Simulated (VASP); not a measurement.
# TiH (P4_2/mmc) in VASP: notebook

The runs below take TiH through single point, with HSE(alpha, omega).

Everything below comes from runs of VASP 6.6.1. Logs are shortened: lines on timing, memory, paths and dates and some standing lists are left out, and cuts for length are marked.

## (1) The structure

The structure is tetragonal, space group P4_2/mmc (No. 131). The conventional cell has a = 2.947 Å, b = 2.947 Å, c = 4.568 Å, α = 90.00°, β = 90.00°, γ = 90.00°. Around Ti (site symmetry mmm) lie 4 H at 1.86 Å. H (site symmetry -4m2) has 4 Ti at 1.86 Å as nearest neighbours.

The cell comes from a database or a generator and needn't be the stable form of this composition.

## (2) Single point, HSE(alpha, omega)

Input file POSCAR:

```
TiH
1.0
    2.9474928546      0.0000000000      0.0000000000
    0.0000000000      2.9474928546      0.0000000000
    0.0000000000      0.0000000000      4.5681404800
Ti H
2 2
Direct
    0.0000000000      0.5000000000      0.0000000000
    0.5000000000      0.0000000000      0.5000000000
    0.0000000000      0.0000000000      0.7500000000
    0.0000000000      0.0000000000      0.2500000000
```

Input file INCAR.step1:

```
ALGO = Normal
EDIFF = 1E-5
ENCUT = 520
GGA = PE
ISIF = 2
ISMEAR = -1
LASPH = T
LCHARG = F
LREAL = F
LWAVE = T
NBANDS = 21
NELM = 60
PREC = Accurate
SIGMA = 0.05
```

Input file INCAR.step2:

```
AEXX = 0.25
ALGO = Normal
EDIFF = 1E-6
ENCUT = 520
GGA = PE
HFSCREEN = 0.2
ISIF = 2
ISMEAR = -1
ISTART = 1
LASPH = T
LCHARG = F
LHFCALC = T
LREAL = F
LWAVE = F
NBANDS = 21
NELM = 60
PREC = Accurate
PRECFOCK = Fast
SIGMA = 0.05
```

Input file KPOINTS:

```
k-points
0
Gamma
  5 5 3
```

Potentials or basis: VASP PAW PBE potentials, release 64 (Ti_sv, H).

On the command line:

```bash
$ cat potpaw_PBE.64/Ti_sv/POTCAR potpaw_PBE.64/H/POTCAR > POTCAR
$ cp INCAR.step1 INCAR
$ mpirun -np 1 vasp_std > vasp.out
$ cp INCAR.step2 INCAR
$ mpirun -np 1 vasp_std > vasp.out
```

OUTCAR:

```text
AEXX = 0.25
   EDIFF = 1E-6
   ENCUT = 520
   GGA = PE
   HFSCREEN = 0.2
   ISIF = 2
   ISMEAR = -1
   ISTART = 1
   LASPH = T
   LHFCALC = T
   LREAL = F
   NELM = 60
   PREC = Accurate
   PRECFOCK = Fast

 ion  position               nearest neighbor table
   1  0.000  0.500  0.000-   3 1.86   4 1.86   3 1.86   4 1.86
   2  0.500  0.000  0.500-   3 1.86   4 1.86   3 1.86   4 1.86
   3  0.000  0.000  0.750-   1 1.86   2 1.86   1 1.86   2 1.86
   4  0.000  0.000  0.250-   1 1.86   2 1.86   1 1.86   2 1.86

  LATTYP: Found a simple tetragonal cell.
 ALAT       =     2.9474928546
 C/A-ratio  =     1.5498393738

  Lattice vectors:

 A1 = (   2.9474928546,   0.0000000000,   0.0000000000)
 A2 = (   0.0000000000,   2.9474928546,   0.0000000000)
 A3 = (   0.0000000000,   0.0000000000,   4.5681404800)

Analysis of symmetry for initial positions (statically):
=====================================================================
 Subroutine PRICEL returns:
 Original cell was already a primitive cell.

 Routine SETGRP: Setting up the symmetry group for a
 simple tetragonal supercell.

 Subroutine GETGRP returns: Found 16 space group operations
 (whereof  8 operations were pure point group operations)
 out of a pool of 16 trial point group operations.

The static configuration has the point symmetry D_2h.
 The point group associated with its full space group is D_4h.

Analysis of symmetry for dynamics (positions and initial velocities):
=====================================================================
 Subroutine PRICEL returns:
 Original cell was already a primitive cell.

 Routine SETGRP: Setting up the symmetry group for a
 simple tetragonal supercell.

 Subroutine GETGRP returns: Found 16 space group operations
 (whereof  8 operations were pure point group operations)
 out of a pool of 16 trial point group operations.

The dynamic configuration has the point symmetry D_2h.
 The point group associated with its full space group is D_4h.

 Subroutine INISYM returns: Found 16 space group operations
 (whereof  8 operations are pure point group operations),
 and found     1 'primitive' translations

----------------------------------------------------------------------------------------

                                     Primitive cell

  volume of cell :      39.6867

[... 86 lines left out ...]
   ISYM   =      3    0-nonsym 1-usesym 2-fastsym
   POTIM  = 0.5000    time-step for ionic-motion
   TEBEG  =    0.0;   TEEND  =   0.0 temperature during run
   PSTRESS=    0.0 pullay stress
   NELECT =      26.0000    total number of electrons
   NUPDOWN=      -1.0000    fix difference up-down
   EMIN   =  10.00;   EMAX   =-10.00  energy-range for DOS
   EFERMI =   0.00;   METHOD = LEGACY
   ISMEAR =    -1;   SIGMA  =   0.05  broadening in eV -4-tet -1-fermi 0-gaus
   EFERMI_NEDOS =   21; number of points for ismear=-14 and -15
   IALGO  =     38    algorithm
   IMIX   =      1    mixing-type and parameters
     AMIX     =   0.40;   BMIX     =  1.00
     AMIX_MAG =   1.60;   BMIX_MAG =  1.00
  volume/ion in A,a.u.               =       9.92        66.95
  Fermi-wavevector in a.u.,A,eV,Ry     =   1.421841  2.686889 27.505961  2.021631
  Thomas-Fermi vector in A             =   2.542608
   LORBIT       =      0    0 simple, 1 ext, 2 COOP (PROOUT), +10 PAW based schemes
   GGA     = PE    functional components
   LHFCALC =     T    Hartree Fock is set to
   PRECFOCK=fast      Normal, Fast or Accurate (Low or Medium for compatibility)
   ENCUT4O =  -1.0   cutoff for four orbital integrals eV
   NKREDX  =     1    reduce k-point grid by
   NKREDY  =     1    reduce k-point grid by
   NKREDZ  =     1    reduce k-point grid by
   AEXX    =    0.2500 exact exchange contribution
   HFSCREEN=    0.2000 screening length (either q_TF or 0.3 A-1)
   HFSCREENC=   0.2000 screening length for correlation (either q_TF or 0.3 A-1)
   ENCUTFOCK=  -1.0 apply spherical cutoff to Coloumb kernel
   IVDW    =     0    specifies the selected vdW correction
   LEPSILON=     F    determine dielectric tensor
   LRPA    =     F    only Hartree local field effects (RPA)
 non-spin polarized calculation
  energy-cutoff  :      520.00
  volume of cell :       39.69
 maximum number of plane-waves:      1085
 NGX is ok and might be reduce to    24
  NGX = 12; NGY = 12; NGZ = 18

 number of electron      25.9999998 magnetization

 Free energy of the ion-electron system (eV)
  ---------------------------------------------------
  ext. energy  EPLUGINS =         0.00000000
  ---------------------------------------------------
  free energy    TOTEN  =       -28.62351620 eV

  energy without entropy =      -28.61186941  energy(sigma->0) =      -28.61769280

 E-fermi :   7.8654     XC(G=0):  -9.4101

 val. band max:        7.2636256843   @ k =   0.2000   0.2000   0.0000
 cond. band min:       7.8732802175   @ k =   0.2000   0.0000   0.0000
 fundamental gap:      0.6096545332
 Fermi energy:         7.8653897438

 k-point     1 :       0.0000    0.0000    0.0000
  band No.  band energies     occupation
      1     -54.2838      2.00000
      2     -54.1907      2.00000
      3     -29.1069      2.00000
      4     -28.7288      2.00000
      5     -28.7288      2.00000
      6     -28.6155      2.00000
[... 277 lines left out ...]
     20      13.6970      0.00000
     21      14.0114      0.00000

------------------------ aborting loop because EDIFF is reached ----------------------------------------

  FORCE on cell =-STRESS in cart. coord.  units (eV):
  Direction    XX          YY          ZZ          XY          YZ          ZX
  --------------------------------------------------------------------------------------
  -------------------------------------------------------------------------------------
  Total       -0.5551783     -0.5551783     -0.9503556     -0.0000000      0.0000000      0.0000000
  in kB      -22.4129035    -22.4129035    -38.3664627     -0.0000000      0.0000000      0.0000000
  external PRESSURE =     -27.7307566 kB  Pullay stress =       0.0000000 kB

 VOLUME and BASIS-vectors are now :
 -----------------------------------------------------------------------------
  energy-cutoff  :      520.00
  volume of cell :       39.69
      direct lattice vectors                 reciprocal lattice vectors
     2.947492855  0.000000000  0.000000000     0.339271391  0.000000000  0.000000000
     0.000000000  2.947492855  0.000000000     0.000000000  0.339271391  0.000000000
     0.000000000  0.000000000  4.568140480     0.000000000  0.000000000  0.218907454

 POSITION                                       TOTAL-FORCE (eV/Angst)
 -----------------------------------------------------------------------------------
      0.00000      1.47375      0.00000         0.000000      0.000000      0.000000
      1.47375      0.00000      2.28407         0.000000      0.000000      0.000000
      0.00000      0.00000      3.42611         0.000000     -0.000000     -0.000000
      0.00000      0.00000      1.14204        -0.000000     -0.000000      0.000000
 -----------------------------------------------------------------------------------
    total drift:                                0.000000      0.000001     -0.000000

  FREE ENERGIE OF THE ION-ELECTRON SYSTEM (eV)
  ---------------------------------------------------
  free  energy   TOTEN  =       -28.6235161991 eV

  energy  without entropy=      -28.6118694089  energy(sigma->0) =      -28.61769280
```

Run time: 6.5 min. Hardware: 1 thread of Intel Xeon Platinum 8488C (Sapphire Rapids), shared host; peak memory 0.25 GiB.

What came out:

| Property | Result |
| --- | --- |
| Free energy | -28.6235 eV |
| Pressure | -2.8 GPa |
| Band gap on the k mesh | none (metal or under the smearing width) |

Caveat: the k mesh is coarse (spacing up to 0.46 Å⁻¹), so the values aren't converged, least of all with exact exchange; the PAW data sets were made with another functional, which shifts forces and pressure a little.

## (3) Single point, HSE(alpha, omega)

POSCAR is that of step 2.

INCAR.step1 is that of step 2.

Edit INCAR.step2 of step 2 so:

```diff
@@ -1,2 +1,2 @@
-AEXX = 0.25
+AEXX = 0.3
 ALGO = Normal
```

KPOINTS is that of step 2.

Potentials or basis: VASP PAW PBE potentials, release 64 (Ti_sv, H).

On the command line:

```bash
$ cat potpaw_PBE.64/Ti_sv/POTCAR potpaw_PBE.64/H/POTCAR > POTCAR
$ cp INCAR.step1 INCAR
$ mpirun -np 1 vasp_std > vasp.out
$ cp INCAR.step2 INCAR
$ mpirun -np 1 vasp_std > vasp.out
```

It took 6.4 min on 1 thread of Intel Xeon Platinum 8488C (Sapphire Rapids), shared host; peak memory 0.26 GiB.

It converged, with:

```
Free energy            : -29.6087 eV
Pressure               : -3.4 GPa
Band gap on the k mesh : none (metal or under the smearing width)
```

Stress tensor (GPa, compression positive):
```
-2.69  0.00  0.00
 0.00 -2.69  0.00
 0.00  0.00 -4.90
```

Levels at points of the mesh, in eV from the Fermi level:
| k point | band 9 | band 10 | band 11 | band 12 | band 13 | band 14 | band 15 | band 16 | band 17 | band 18 |
| --- | --- | --- | --- | --- | --- | --- | --- | --- | --- | --- |
| (0.00, 0.00, 0.00) | -11.24 | -5.29 | -3.68 | -3.49 | 0.13 | 1.00 | 1.00 | 2.21 | 3.29 | 3.86 |

Caveat: the k mesh is coarse (spacing up to 0.46 Å⁻¹), so the values aren't converged, least of all with exact exchange; the PAW data sets were made with another functional, which shifts forces and pressure a little.

## (4) Single point, HSE(alpha, omega)

POSCAR is that of step 3.

INCAR.step1 is that of step 3.

Edit INCAR.step2 of step 3 so:

```diff
@@ -1,2 +1,2 @@
-AEXX = 0.3
+AEXX = 0.4
 ALGO = Normal
```

KPOINTS is that of step 3.

On the command line:

```bash
$ cat potpaw_PBE.64/Ti_sv/POTCAR potpaw_PBE.64/H/POTCAR > POTCAR
$ cp INCAR.step1 INCAR
$ mpirun -np 1 vasp_std > vasp.out
$ cp INCAR.step2 INCAR
$ mpirun -np 1 vasp_std > vasp.out
```

Run time: 6.2 min. Hardware: 1 thread of Intel Xeon Platinum 8488C (Sapphire Rapids), shared host; peak memory 0.26 GiB.

Results (log left out):

```
Free energy            : -31.6266 eV
Pressure               : -4.7 GPa
Band gap on the k mesh : none (metal or under the smearing width)
```

Stress tensor (GPa, compression positive):
```
-3.69  0.00  0.00
 0.00 -3.69  0.00
 0.00  0.00 -6.61
```

Levels at points of the mesh, in eV from the Fermi level:
```csv
k point,band 9,band 10,band 11,band 12,band 13,band 14,band 15,band 16,band 17,band 18
"(0.00, 0.00, 0.00)",-11.86,-5.68,-3.93,-3.78,0.29,1.28,1.28,2.53,3.74,4.26
```

Caveat: the k mesh is coarse (spacing up to 0.46 Å⁻¹), so the values aren't converged, least of all with exact exchange; the PAW data sets were made with another functional, which shifts forces and pressure a little.

## (5) Single point, HSE(alpha, omega)

POSCAR is that of step 4.

INCAR.step1 is that of step 4.

Edit INCAR.step2 of step 4 so:

```diff
@@ -1,2 +1,2 @@
-AEXX = 0.4
+AEXX = 0.5
 ALGO = Normal
```

KPOINTS is that of step 4.

Potentials or basis: VASP PAW PBE potentials, release 64 (Ti_sv, H).

On the command line:

```bash
$ cat potpaw_PBE.64/Ti_sv/POTCAR potpaw_PBE.64/H/POTCAR > POTCAR
$ cp INCAR.step1 INCAR
$ mpirun -np 1 vasp_std > vasp.out
$ cp INCAR.step2 INCAR
$ mpirun -np 1 vasp_std > vasp.out
```

OUTCAR:

```text
AEXX = 0.5
   EDIFF = 1E-6
   ENCUT = 520
   GGA = PE
   HFSCREEN = 0.2
   ISIF = 2
   ISMEAR = -1
   ISTART = 1
   LASPH = T
   LHFCALC = T
   LREAL = F
   NELM = 60
   PREC = Accurate
   PRECFOCK = Fast

 ion  position               nearest neighbor table
   1  0.000  0.500  0.000-   3 1.86   4 1.86   3 1.86   4 1.86
   2  0.500  0.000  0.500-   3 1.86   4 1.86   3 1.86   4 1.86
   3  0.000  0.000  0.750-   1 1.86   2 1.86   1 1.86   2 1.86
   4  0.000  0.000  0.250-   1 1.86   2 1.86   1 1.86   2 1.86
[... 485 lines left out ...]
  Direction    XX          YY          ZZ          XY          YZ          ZX
  --------------------------------------------------------------------------------------
  -------------------------------------------------------------------------------------
  Total       -1.1669571     -1.1669571     -1.9962713     -0.0000000      0.0000000      0.0000000
  in kB      -47.1108037    -47.1108037    -80.5907446     -0.0000000      0.0000000      0.0000000
  external PRESSURE =     -58.2707840 kB  Pullay stress =       0.0000000 kB

 VOLUME and BASIS-vectors are now :
 -----------------------------------------------------------------------------
  energy-cutoff  :      520.00
  volume of cell :       39.69
      direct lattice vectors                 reciprocal lattice vectors
     2.947492855  0.000000000  0.000000000     0.339271391  0.000000000  0.000000000
     0.000000000  2.947492855  0.000000000     0.000000000  0.339271391  0.000000000
     0.000000000  0.000000000  4.568140480     0.000000000  0.000000000  0.218907454

 POSITION                                       TOTAL-FORCE (eV/Angst)
 -----------------------------------------------------------------------------------
      0.00000      1.47375      0.00000         0.000000      0.000000     -0.000000
      1.47375      0.00000      2.28407         0.000000      0.000000     -0.000000
      0.00000      0.00000      3.42611         0.000000      0.000000      0.000000
      0.00000      0.00000      1.14204         0.000000      0.000000      0.000000
 -----------------------------------------------------------------------------------
    total drift:                               -0.000001      0.000000     -0.000000

  FREE ENERGIE OF THE ION-ELECTRON SYSTEM (eV)
  ---------------------------------------------------
  free  energy   TOTEN  =       -33.7047341280 eV

  energy  without entropy=      -33.6974290199  energy(sigma->0) =      -33.70108157
```

Wall time 6.4 min (1 thread of Intel Xeon Platinum 8488C (Sapphire Rapids), shared host); peak memory 0.27 GiB.

What came out:

```
Free energy            : -33.7047 eV
Pressure               : -5.8 GPa
Band gap on the k mesh : none (metal or under the smearing width)
```

Stress tensor (GPa, compression positive):
```
-4.71  0.00  0.00
 0.00 -4.71  0.00
 0.00  0.00 -8.06
```

Levels at points of the mesh, in eV from the Fermi level:
```csv
k point,band 10,band 11,band 12,band 13,band 14,band 15,band 16,band 17
"(0.00, 0.00, 0.00)",-6.08,-4.20,-4.08,0.45,1.56,1.56,2.86,4.22
```

Caveat: the k mesh is coarse (spacing up to 0.46 Å⁻¹), so the values aren't converged, least of all with exact exchange; the PAW data sets were made with another functional, which shifts forces and pressure a little.

## (6) Overview

| share of exact exchange | gap on the mesh (eV) | pressure (GPa) |
| --- | --- | --- |
| 0.25 | none | -2.8 |
| 0.3 | none | -3.4 |
| 0.4 | none | -4.7 |
| 0.5 | none | -5.8 |

Alike in all rows: task single point; level HSE(alpha, omega); potentials or basis VASP PAW PBE potentials, release 64 (Ti_sv, H); no spin polarisation; cell as given; k mesh 5 × 5 × 3; cutoff (eV) 520; smearing fermi-dirac 0.05 eV; the mesh is coarse, so values aren't converged.

Caveats: all runs use coarse meshes; the PAW data sets were made with another functional, which shifts forces and pressure a little.

Total energies depend on the potentials used, so only differences within one code and one set of settings carry meaning.
